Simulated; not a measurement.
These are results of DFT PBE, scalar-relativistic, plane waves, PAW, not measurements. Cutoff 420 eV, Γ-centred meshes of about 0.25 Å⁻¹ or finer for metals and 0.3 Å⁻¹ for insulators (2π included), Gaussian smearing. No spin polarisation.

Relaxed forms of CsYZnTe3:

Cell 1. Space group P-6m2 (No. 187), hexagonal, a = 7.943 Å, c = 3.950 Å. Around Cs lie 2 Cs at 3.95 Å, 12 Te at 4.44 Å, 3 Y at 4.59 Å and 3 Zn at 4.59 Å; Y has 6 Te at 3.09 Å, 2 Y at 3.95 Å, 3 Cs at 4.59 Å and 3 Zn at 4.59 Å; Zn is surrounded by 6 Te at 2.96 Å; Te has 2 Zn at 2.96 Å, 2 Y at 3.09 Å, 6 Te at 3.83–4.12 Å and 4 Cs at 4.44 Å.

Cell 2. Space group Cmcm (No. 63), orthorhombic, a = 4.440 Å, b = 17.333 Å, c = 11.738 Å. Around Cs lie 6 Te at 3.92–3.94 Å, 2 Te at 4.27 Å, 2 Zn at 4.36 Å and 2 Cs at 4.44 Å; Y is surrounded by 6 Te at 3.10–3.11 Å; around Zn lie 4 Te at 2.66–2.77 Å, 4 Y at 3.73 Å and 2 Cs at 4.36 Å; Te on a site of symmetry m is surrounded by 1 Zn at 2.66 Å, 2 Y at 3.10 Å, 2 Cs at 3.92 Å and 1 Cs at 4.27 Å; 1 more site not described.

Question: How do gap and energy differ between these forms?

Answer: Gaps on the mesh: 1.42 eV for cell 2, none for cell 1. Lowest in energy is cell 2; cell 1 lies 365 meV/atom higher. The lowest form also has the widest gap. Counting Te atoms around Cs, Y and Zn (those within 1.25 times the shortest such distance or 1.15 times the sum of covalent radii): cell 1 (P-6m2, 36.0 Å³/atom) has Cs 12, Y 6, Zn 6; cell 2 (Cmcm, 37.6 Å³/atom) has Cs 8, Y 6, Zn 4.

Gaps are read on each cell's k mesh and can be smaller between its points; Kohn–Sham gaps at this level usually fall short of measured ones, and a small gap can close altogether. These runs have no spin–orbit coupling, which can matter for Te. Cells relaxed within their symmetry can be saddle points. Some types were kept out of the candidates beforehand, so the set may lack a known form.

Cost: of two of the runs behind this (PBE cell relaxation; inputs of 6 to 12 atoms), the shorter needed 2.6 min of wall time and the longer 4.5 min, on one thread of Intel Xeon at 2.7 GHz. Launch command: `dft run input.yaml --threads 1 --pin off --max-ram 2560MiB --backend cpu --events-out ev --progress --plain --runs-dir out`. The hosts were shared, and the program was a development build.
